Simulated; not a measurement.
Input for the program (plane-wave DFT, PAW):

```yaml
crystal:
  lattice:
    - [3.6021357805, 0.0, 0.0]
    - [0.0, 4.1081783133, 0.0]
    - [0.0, 0.0, 37.8753744109]
  atoms:
    - { symbol: Br, position: [0.0, 0.0, 0.4216154652] }
    - { symbol: Zr, position: [0.5, 0.0, 0.4766996399] }
    - { symbol: "N", position: [0.5, 0.5, 0.4924277112] }
    - { symbol: "N", position: [0.0, 0.0, 0.5075722888] }
    - { symbol: Zr, position: [0.0, 0.5, 0.5233003601] }
    - { symbol: Br, position: [0.5, 0.5, 0.5783845348] }
  periodic: [true, true, false]
basis:
  ecutwfc: 420
kpoints:
  mp_grid: { grid: [6, 4, 1] }
hamiltonian:
  xc: pbe
  dispersion: d3bj
scf:
  occupations: { method: gaussian, width: 0.1 }
output:
  forces: true
  stress: true
  eigenvalues: true
```

Launched with
```bash
dft run input.yaml --threads 2 --pin off --max-ram 6144MiB --backend cpu --events-out ev --progress --plain --runs-dir out
```

Theory: DFT PBE+D3(BJ), scalar-relativistic, plane waves, PAW.

From the run's log, abridged:

```
Pseudopotentials: kind: paw
Pseudopotential: Br, paw, valence charge 7, recommended cutoff 420 eV (normal)
Pseudopotential: Zr, paw, valence charge 12, recommended cutoff 420 eV (normal)
Pseudopotential: N, paw, valence charge 5, recommended cutoff 420 eV (normal)
Functional definition: PBE
Crystal: 6 atoms, lattice volume = 560.488 Å³
Basis set: ecut = 420 eV, 10811 PW (Γ), exchange–correlation on 50×60×512 points (8 copies of the dense FFT grid, shifted against one another)
Bands: 30, of which v1, the nominal top of the filled ones, is band 24 counted from 1 (23 counted from 0)
Symmetry: 8 space group operations
Space group: Pmmn (ITA 59), of the structure as read, at distance tolerance 8.2e-5 Å
k-points: 12 of 24
Initial density: superposition of atomic densities (neutral atoms: chi_scale 0, normalization atom), corrected by the library's trained network
Initial wavefunctions: pseudopotential atomic-orbital guess
Functional: x = pbe(κ = 0.804, μ = 0.21951497), c = pbe(β = 0.06672455)
SCF iter   1: F=—  HF=-14713.239610 eV  |F-HF|=—  |Δ(HF+E_count)|=         —  Δρ=1.11e-3  dr2=4.89e-3  ethr=1.77e-3  ⟨swp⟩=13.0  Hψ=2618  notcnv=0
SCF iter   2: F=—  HF=-14713.241772 eV  |F-HF|=—  |Δ(HF+E_count)|=   2.16e-3  Δρ=6.64e-4  dr2=1.72e-3  ethr=1.02e-5  ⟨swp⟩=4.1  Hψ=1071  notcnv=0  defer=3
SCF iter   3: F=—  HF=-14713.242365 eV  |F-HF|=—  |Δ(HF+E_count)|=   5.93e-4  Δρ=3.55e-4  dr2=4.18e-4  ethr=3.58e-6  ⟨swp⟩=2.2  Hψ=535  notcnv=0  defer=3
SCF iter   4: F=—  HF=-14713.242859 eV  |F-HF|=—  |Δ(HF+E_count)|=   4.93e-4  Δρ=1.42e-4  dr2=7.12e-5  ethr=8.72e-7  ⟨swp⟩=3.3  Hψ=678  notcnv=0  defer=3
SCF iter   5: F=—  HF=-14713.243100 eV  |F-HF|=—  |Δ(HF+E_count)|=   2.41e-4  Δρ=4.24e-5  dr2=5.64e-6  ethr=1.48e-7  ⟨swp⟩=2.6  Hψ=701  notcnv=0  defer=3
SCF iter   6: F=—  HF=-14713.243114 eV  |F-HF|=—  |Δ(HF+E_count)|=   1.41e-5  Δρ=1.08e-5  dr2=4.73e-7  ethr=1.18e-8  ⟨swp⟩=3.8  Hψ=862  notcnv=0  defer=3
SCF iter   7: F=-14713.243115 eV  HF=-14713.243114 eV  |F-HF|=2.93e-9  |Δ(HF+E_count)|=   5.92e-7  Δρ=1.64e-6  dr2=3.46e-8  ethr=2.08e-10  ⟨swp⟩=17.2  Hψ=2401  notcnv=0
SCF 1 converged in 7 iterations: F = -14713.243115 eV  dr2 = 3.46e-8
SCF converged after 7 iterations
Free energy (F): -14713.243115 eV
Harris-Foulkes:  -14713.243114 eV  (|F-HF|=2.93e-9)
Internal energy: -14713.243115 eV  (E = F + TS)
E sigma→0 (E₀):  -14713.243115 eV
Fermi energy:    -5.470618 eV
--- Per-component energies (eV) ---
  E_band       = -980.483961
  E_kinetic    = 1197.936852
  E_local      = -107142.993870  (includes V_loc(G=0)·N_el)
  E_nonlocal   = 386.270074
  E_hartree    = 52771.561354
  E_xc         = -975.462305
  E_vxc        = -745.463061  (∫ρ·V_xc dr)
  E_paw        = -10653.771128  (= ΣΔE_a)
  E_vpaw       = -219.327066  (= ΣTr[D̂ρ^β])
  E_aug_tail   = 0.000242  (compensation charges beyond the density's cutoff)
  E_ewald      = 49704.572251
  E_disp       = -1.356585  (pairwise vdW)
  E_smearing   =  0.000000  (= −TS)
--- Forces (eV/Å), atoms counted from 1 ---
  atom   1  Br     0.00000000     0.00000000    -0.06153907
  atom   2  Zr     0.00000000     0.00000000     0.03191372
  atom   3  N      0.00000000     0.00000000    -0.00423332
  atom   4  N      0.00000000     0.00000000     0.00423332
  atom   5  Zr     0.00000000     0.00000000    -0.03191372
  atom   6  Br     0.00000000     0.00000000     0.06153907
--- 2D stress c σ (N/m, compression-positive) ---
        0.077309       0.000000       0.000000
        0.000000       0.175500       0.000000
        0.000000       0.000000       0.000000
  P = ½ c Tr σ = 0.1264 N/m
--- Band table (eV; the first three rows and the last of 12) ---
  k-point 0: bands = ["-54.7085", "-54.6122", "-33.0096", "-32.9280", "-32.7792", "-32.6890", "-32.5581", "-32.5198", "-20.6350", "-20.4721", "-19.5646", "-19.2702", "-10.7359", "-9.9142", "-9.8744", "-9.8316", "-8.5966", "-8.3500", "-8.2600", "-7.9096", "-7.7638", "-7.4348", "-6.8899", "-6.3831", "-4.5581", "-3.1510", "-3.0381", "-2.0350", "-2.0047", "-1.5575"]
  k-point 1: bands = ["-54.6931", "-54.6249", "-33.0569", "-33.0378", "-32.7391", "-32.6277", "-32.5755", "-32.5556", "-20.5262", "-20.4354", "-19.2273", "-18.9487", "-10.8214", "-9.9430", "-9.9067", "-9.7085", "-9.0414", "-8.7502", "-8.5070", "-8.1617", "-7.9790", "-7.4164", "-7.2263", "-7.1494", "-3.3771", "-3.2866", "-2.9884", "-2.9706", "-2.0503", "-1.8862"]
  k-point 2: bands = ["-54.6577", "-54.6577", "-33.1147", "-33.1147", "-32.6452", "-32.6452", "-32.5896", "-32.5896", "-20.4166", "-20.4166", "-18.7278", "-18.7278", "-9.9872", "-9.9872", "-9.7691", "-9.7691", "-9.6836", "-9.6836", "-8.9389", "-8.9389", "-7.8832", "-7.8832", "-7.3622", "-7.3622", "-3.5085", "-3.5085", "-2.4700", "-2.4700", "-2.2486", "-2.2486"]
  k-point 11: bands = ["-54.6432", "-54.6432", "-33.1910", "-33.1910", "-32.7871", "-32.7871", "-32.5880", "-32.5880", "-20.1126", "-20.1126", "-18.4197", "-18.4197", "-10.9428", "-10.9428", "-9.6680", "-9.6680", "-8.8418", "-8.8418", "-8.7230", "-8.7230", "-8.0163", "-8.0163", "-7.8714", "-7.8714", "-3.1991", "-3.1991", "-3.1596", "-3.1596", "-1.4659", "-1.4659"]
```

The run converged.

The k mesh is coarse.

Time and hardware: one of the runs behind this, the PBE+D3(BJ) single point (6 atoms in its input), took 6.3 s of wall time on 2 threads (processor not recorded). The program was a development build.
